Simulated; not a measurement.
# LaS (rocksalt): from the first guess to the electronic structure, part 2 of 2

What volume does LaS (rocksalt) take, and is it a metal or an insulator at this level? The pressure is brought towards zero step by step, and the electronic structure follows.

DFT r²SCAN, scalar-relativistic, plane waves, PAW (the target; the first runs use scalar-relativistic PBE). The steps go on from the part before.

**8. The electronic structure**

input.yaml

```yaml
crystal:
  lattice:
    - [0.0, 2.9443048264, 2.9443048264]
    - [2.9443048264, 0.0, 2.9443048264]
    - [2.9443048264, 2.9443048264, 0.0]
  atoms:
    - { symbol: La, position: [0.5, 0.5, 0.5] }
    - { symbol: S, position: [0.0, 0.0, 0.0] }
basis:
  ecutwfc: 500
  ecutrho_ratio: 4
kpoints:
  mp_grid: { grid: [10, 10, 10] }
  band_path:
    path:
      - [[0.0, 0.0, 0.0], [0.5, 0.0, 0.5], [0.625, 0.25, 0.625]]
      - [[0.375, 0.375, 0.75], [0.0, 0.0, 0.0], [0.5, 0.5, 0.5], [0.5, 0.25, 0.75], [0.5, 0.0, 0.5]]
    npoints: 14
hamiltonian:
  xc: r2scan
scf:
  occupations: { method: gaussian, width: 0.05 }
  n_extra_bands: 12
output:
  forces: true
  stress: true
  eigenvalues: true
  populations: true
  hubbard: { sites: [{ species: La, l: f }] }
  dos: { projected: true, de: 0.02, nscf_kmesh: { grid: [15, 15, 15] } }
  bader: true
  write_density: true
  write_potential: true
  elf: true
  volumetric_format: npy
```

On the command line:

```bash
$ dft run input.yaml --threads 2 --pin off --max-ram 2662MiB --backend cpu --events-out ev --progress --plain --runs-dir out
```

The log of the run:

```text
Warning: RAYON_NUM_THREADS=2 ignored (pool sized by the plan → 2); use --threads N
La: projections on atomic orbitals take those of the free atom [Kr 4d10] 4f0 5s2 5p6 5d1 6s2, of charge +0.00 (hamiltonian.pseudopotentials.projection_atoms); the dataset's partial waves leave at most 1.9e-5 of an orbital's norm unspanned inside its sphere
scf.n_extra_bands = 12 over 9 filled bands (N_el = 17.0): the run solves 21 bands
Engine: dft, aarch64-unknown-linux-gnu
Pseudopotentials: kind: paw
Pseudopotential: La, paw, valence charge 11, recommended cutoff 500 eV (meta_gga), La.paw
Pseudopotential: S, paw, valence charge 6, recommended cutoff 500 eV (meta_gga), S.paw
Functional definition: r2SCAN
  parameter k0 = 0.174
  parameter k1 = 0.065
  parameter a1 = 4.9479
  exchange = r2scan_x(k0 = k0, k1 = k1, a1 = a1)
  correlation = r2scan_c
Crystal: 2 atoms, lattice volume = 51.048 Å³
Basis set: ecut = 500 eV, 1291 PW (Γ), exchange–correlation on 128×128×128 points (64 copies of the dense FFT grid, shifted against one another)
Bands: 21, of which v1, the nominal top of the filled ones, is band 9 counted from 1 (8 counted from 0)
Symmetry: 48 space group operations
Space group: Fm-3m (ITA 225), of the structure as read, at distance tolerance 3.7e-5 Å
k-points: 47 of 1000
Non-local potential: La, projectors of the file, l = 0: 3, l = 1: 2, l = 2: 2, l = 3: 3
Non-local potential: S, projectors of the file, l = 0: 2, l = 1: 2, l = 2: 2
PAW form: soft (Blöchl's): semilocal exchange-correlation on the pseudo side does not see the compensation charge
PAW frozen core: La, regenerated for the run's functional (the file was generated under x = pbe(κ = 0.804, μ = 0.2195149727645171), c = pbe(β = 0.06672455060314922))
PAW frozen core: S, regenerated for the run's functional (the file was generated under x = pbe(κ = 0.804, μ = 0.2195149727645171), c = pbe(β = 0.06672455060314922))
PAW one-centre angular grid: La, 974 points (default); XC on 160 Gauss nodes
PAW one-centre angular grid: S, 302 points (default); XC on 160 Gauss nodes
Initial density: superposition of atomic densities (neutral atoms: chi_scale 0, normalization atom), corrected by the library's trained network
Initial wavefunctions: pseudopotential atomic-orbital guess
Functional: x = r2scan, c = r2scan; τ floored in thin density (d = 2e-4 eV/Å³)
SCF iter   1: F=—  HF=-7175.315617 eV  |F-HF|=—  |Δ(HF+E_count)|=         —  Δρ=8.65e-3  dr2=4.69e-2  dr2_τ=9.13e-3  ethr=1.77e-3  ⟨swp⟩=5.7  Hψ=5083  notcnv=0  defer=2
preconditioner: auto → none  [insulator: Δε(μ)=0.095 eV  Ē_g=13.956 eV  σ=0.050 eV  W_gap=0.55  n_scr=14 (ndim 8)  ℏωp=20.1 eV  f_vac=0.000  D(μ)=0.49/eV (n_scr^D=0)  ε∞_Penn≈3.1]
SCF iter   2: F=—  HF=-7175.362419 eV  |F-HF|=—  |Δ(HF+E_count)|=   4.68e-2  Δρ=2.67e-3  dr2=2.61e-3  dr2_τ=8.00e-4  ethr=2.76e-4  ⟨swp⟩=2.5  Hψ=2096  notcnv=0  defer=227
SCF iter   3: F=—  HF=-7175.362221 eV  |F-HF|=—  |Δ(HF+E_count)|=   1.98e-4  Δρ=1.32e-3  dr2=5.22e-4  dr2_τ=3.55e-5  ethr=1.54e-5  ⟨swp⟩=2.0  Hψ=1143  notcnv=0  defer=227
SCF iter   4: F=—  HF=-7175.362348 eV  |F-HF|=—  |Δ(HF+E_count)|=   1.27e-4  Δρ=6.00e-4  dr2=9.94e-5  dr2_τ=6.64e-6  ethr=3.07e-6  ⟨swp⟩=2.3  Hψ=1053  notcnv=0  defer=227
SCF iter   5: F=—  HF=-7175.362361 eV  |F-HF|=—  |Δ(HF+E_count)|=   1.32e-5  Δρ=1.20e-4  dr2=5.12e-6  dr2_τ=2.25e-7  ethr=5.85e-7  ⟨swp⟩=2.5  Hψ=1135  notcnv=0  defer=227
SCF iter   6: F=—  HF=-7175.362361 eV  |F-HF|=—  |Δ(HF+E_count)|=   3.07e-7  Δρ=1.87e-5  dr2=1.37e-7  dr2_τ=3.45e-9  ethr=3.01e-8  ⟨swp⟩=2.1  Hψ=988  notcnv=0  defer=227
SCF iter   7: F=-7175.362361 eV  HF=-7175.362361 eV  |F-HF|=2.67e-10  |Δ(HF+E_count)|=   1.29e-8  Δρ=1.58e-6  dr2=1.24e-9  dr2_τ=5.95e-11  ethr=5.88e-10  ⟨swp⟩=12.6  Hψ=6357  notcnv=0
SCF 1 converged in 7 iterations: F = -7175.362361 eV  dr2 = 1.24e-9
NSCF: frozen V_eff on 86 k-points
NSCF: frozen V_eff on 120 k-points
SCF converged after 7 iterations
Free energy (F): -7175.362361 eV
Harris-Foulkes:  -7175.362361 eV  (|F-HF|=2.67e-10)
Internal energy: -7175.361731 eV  (E = F + TS)
E sigma→0 (E₀):  -7175.362046 eV
Entropy (-TS):   -0.000630 eV (-0.315 meV/atom)
Fermi energy:    11.790610 eV
--- Per-component energies (eV) ---
  E_band       = -33.259604
  E_kinetic    = 300.494079
  E_local      = -395.168102  (includes V_loc(G=0)·N_el)
  E_nonlocal   = 122.776043
  E_hartree    = 125.691109
  E_xc         = -225.336918
  E_vxc        = -256.435438  (∫ρ·V_xc dr)
  E_paw        = -6047.796161  (= ΣΔE_a)
  E_vpaw       = -68.670947  (= ΣTr[D̂ρ^β])
  E_aug_tail   = 0.000001  (compensation charges beyond the density's cutoff)
  E_vtau       = 12.362333  (kinetic-family band-sum trace: ∫τ·v_τ [+ j·A + Jᵃ·Aᵃ] dr)
  E_ewald      = -1055.980528
  E_core_change = -0.041254  (= ΣΔE_core)
  E_smearing   = -0.000630  (= −TS)
  E_closure    = 0.000000  (closes the sum)
  Σ components = -7175.362361   (vs F -7175.362361, Δ=0.00e0)
--- Forces (eV/Å), atoms counted from 1 ---
  atom   1  La     0.00000000    -0.00000000     0.00000000
  atom   2  S     -0.00000000     0.00000000     0.00000000
  max |Σ_I F_I| component: 2.04e-29 eV/Å
--- Stress (GPa, compression-positive) ---
       -0.000159       0.000000      -0.000000
        0.000000      -0.000159       0.000000
        0.000000      -0.000000      -0.000159
  P = ⅓ Tr σ = -0.0002 GPa (-0.002 kbar)
--- Band table (eV; the first three rows and the last of 47) ---
  k-point 0: bands = ["-22.6924", "-5.7845", "-5.7845", "-5.7845", "-3.0024", "8.0631", "8.0631", "8.0631", "11.9302", "11.9302", "11.9302", "12.9321", "12.9321", "13.1780", "13.5563", "13.9061", "13.9061", "13.9061", "14.3120", "14.3120", "14.3120"]
  k-point 1: bands = ["-22.6853", "-5.9444", "-5.7894", "-5.7894", "-2.8175", "7.7432", "7.8646", "7.8646", "11.8920", "12.0775", "12.0775", "13.1682", "13.1682", "13.3375", "13.9077", "13.9245", "13.9346", "13.9346", "14.3803", "14.4598", "14.4598"]
  k-point 2: bands = ["-22.6667", "-6.2955", "-5.8021", "-5.8021", "-2.3978", "7.0420", "7.4301", "7.4301", "11.9370", "12.4691", "12.4691", "13.5104", "13.5104", "13.5908", "13.9117", "14.0308", "14.0308", "14.3074", "15.0481", "15.1144", "15.1144"]
  k-point 46: bands = ["-22.5946", "-6.3068", "-6.2517", "-6.1850", "-2.3992", "6.7412", "7.5542", "7.6127", "11.5797", "12.8164", "13.6084", "13.6464", "13.6738", "13.7966", "13.8119", "14.2883", "14.6806", "15.4645", "16.0510", "16.2068", "19.3124"]
--- Löwdin populations: 2 sites ---
  site symbol       q [e]
     0     La     10.7051
     1      S      6.2358
  spilling = 0.003475 (of n_electrons = 17.000000)
--- Bader charges: 2 sites ---
  site symbol  charge [e]  shift [e]
     0     La      1.5836     0.0000
     1      S     -1.5836     0.0000
  estimated error of the sums over rays = 3.7e-4 e
--- Occupation matrices: 1 shell (Löwdin-built; ε = 2.00e-2, provisional) ---
  La0 f_4F: site group Oh (m-3m)
  La0 f_4F -      Tr n = 0.1170  λ = 0.011 0.011 0.011 0.013 0.024 0.024 0.024  [7× z3 0.14 (T1u 0.43) T1u(0.43)]
  Tr n, λ and their labels are of the run-group-symmetrised matrices; stabiliser: 96 of 96 elements of G0×{1,Θ} (closed), max defect 1.1e-16 at τ = 4.2e-3
```

It took 10 s on 2 threads of Arm Neoverse V2, shared host; peak memory 0.51 GiB.

In short: volume 25.524 Å³/atom, pressure 0.00 GPa, a metal on this mesh.

Levels next to the Fermi level at the named points, in eV from the Fermi level:

| point | filled | empty |
| --- | --- | --- |
| Γ | -3.73 -3.73 -3.73 | 0.14 0.14 0.14 |
| X | -3.79 -3.79 -1.93 | 1.77 1.78 1.90 |
| U | -4.49 -4.25 -0.54 | 1.52 1.66 1.84 |
| K | -4.49 -4.25 -0.54 | 1.52 1.66 1.84 |
| L | -6.16 -5.19 -5.19 | 1.17 1.57 1.57 |
| W | -5.17 -4.22 -4.22 | 0.45 0.45 1.84 |

Bands that cross the Fermi level on the path (counted from 0), with the number of crossings: 8: 5.

The density of states, summed over windows 1 eV wide (Fermi level at zero):

| from | to | total | La 4f | S 3p | La 5d |
| --- | --- | --- | --- | --- | --- |
| -7 | -6 | 0.01 | 0.00 | 0.00 | 0.00 |
| -6 | -5 | 1.64 | 0.02 | 1.09 | 0.33 |
| -5 | -4 | 3.85 | 0.07 | 2.89 | 0.70 |
| -4 | -3 | 0.51 | 0.03 | 0.42 | 0.04 |
| -3 | -2 | 0.00 | 0.00 | 0.00 | 0.00 |
| -2 | -1 | 0.21 | 0.01 | 0.01 | 0.19 |
| -1 | 0 | 0.72 | 0.09 | 0.04 | 0.56 |
| 0 | 1 | 1.32 | 0.38 | 0.05 | 0.79 |
| 1 | 2 | 8.03 | 6.75 | 0.04 | 0.98 |

The projection uses the shells of the potentials' files: it has no valence p orbitals on La, so such weight is missing from the shares.

The maps below are laid out on this run's own conventional cell (a, b, c = 5.889, 5.889, 5.889 Å).

Density in a lattice plane of the grid's cell (edges 5.89 and 5.89 Å, at 0.000 of the third edge), which holds La and S.

Ten even steps from ' ' (-0.05 e/Å³) to '@' (1.64 e/Å³):
```
--++**++--::..::==%%@@@@%%@@@@%%==::..::--++**++
##**++==::......::++%%@@@@@@%%++::......::==++**
====--::....  ....--==******==--....  ....::--==
::::......        ....::::::....        ......::
........          ..............          ......
::::....        ......::::::......        ....::
****==--....  ....::--======--::....  ....--==**
@@@@%%++::......::==++**##**++==::......::++%%@@
%%@@@@%%==::..::--++**++--++**++--::..::==%%@@@@
%%%%@@%%++::..::--****::  ::****--::..::++%%@@%%
%%@@@@%%==::..::--++**++--++**++--::..::==%%@@@@
@@@@%%++::......::==++**##**++==::......::++%%@@
****==--....  ....::--======--::....  ....--==**
::::....        ......::::::......        ....::
........          ..............          ......
::::......        ....::::::....        ......::
====--::....  ....--==******==--....  ....::--==
##**++==::......::++%%@@@@@@%%++::......::==++**
--++**++--::..::==%%@@@@%%@@@@%%==::..::--++**++
  ::****--::..::++%%@@%%%%%%@@%%++::..::--****::
```
Columns run along the first of these edges and rows up along the second, over one cell in 24 and 20 even steps from the bottom left corner. Atoms in the plane (fractional): La at (0.00, 0.50), La at (0.50, 0.00), S at (0.00, 0.00), S at (0.50, 0.50).

ELF in the same plane.

Ten even steps from '0' (0.01) to '9' (0.85):
```
248995238973137983259984
899995126999899962159999
999974113689998631147999
776542100134443100124567
221110001112221110001112
443100124567776542100134
998631147999999974113689
899962159999899995126999
137983259984248995238973
015983269961016996238951
137983259984248995238973
899962159999899995126999
998631147999999974113689
443100124567776542100134
221110001112221110001112
776542100134443100124567
999974113689998631147999
899995126999899962159999
248995238973137983259984
016996238951015983269961
```
Columns run along the first of these edges and rows up along the second, over one cell in 24 and 20 even steps from the bottom left corner. Atoms in the plane (fractional): La at (0.00, 0.50), La at (0.50, 0.00), S at (0.00, 0.00), S at (0.50, 0.50).

Both are smooth fields of the valence electrons: close to the nuclei they are not physical.

The highest ELF values outside the cores: 0.86 in the shell around S, 0.9 Å from S.

**9. What came out**

What follows sums up all 2 parts. Changes of volume or cell count from the first structure of part 1.

| quantity | value |
| --- | --- |
| space group | Fm-3m (No. 225) |
| conventional cell | a = 5.889 Å, b = 5.889 Å, c = 5.889 Å, α = 90.00°, β = 90.00°, γ = 90.00° |
| volume | 25.524 Å³/atom |
| pressure | 0.00 GPa |
| gap | none (metal) |
| states at the Fermi level | 1.3 per eV per cell |
| Bader charges | La +1.58; S -1.58 e |
| highest ELF outside the cores | 0.86, about 0.9 Å from S |

In words: Over the 5 runs shown the cell moved from 25.17 to 25.52 Å³/atom, a change of +1.4 %, where the pressure is zero within 0.01 GPa. There is no gap at this level of theory; the largest share of the states at the Fermi level is La 5d (73 % of the projected weight). La gives up the most charge, +1.58 e by Bader's partition. A measured lattice constant a of LaS is 5.852 Å (powder; “Elastic constants and high-pressure structural transitions in lanthanum monochalcogenides from experiment and theory”, 2007, arxiv:cond-mat/0701778); the calculated 5.889 Å misses it by +0.6 %. The calculation is for 0 K without zero-point motion. Spin polarisation wasn't allowed in this run.
